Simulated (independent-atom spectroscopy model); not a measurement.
## Ion backscattering of Sn₂OF₂

Material: Sn₂OF₂, density 5.129 g/cm³ (from a cell in the Crystallography Open Database). Simulated ion backscattering from a thin film (Rutherford cross sections with L'Ecuyer screening, mean atomic weights, no energy loss or resonances); ideal resolution, and atoms about as light as the ion give no peak.

Conditions: 3 MeV ⁷Li ions, scattering angle 165°.

```
energy (keV)  assignment  relative intensity  kinematic factor  cross section (b/sr)
         471           O                0.86            0.1570                0.0567
         653           F                 2.5            0.2176                0.0817
        2377          Sn               100.0            0.7924                  3.30
```

Q: How do the shares of the listed intensity compare with the atomic fractions?

A: Sn: 96.8 % of the intensity, 40.0 % of the atoms; F: 2.4 % of the intensity, 40.0 % of the atoms; O: 0.8 % of the intensity, 20.0 % of the atoms. The Rutherford cross section grows roughly as Z².
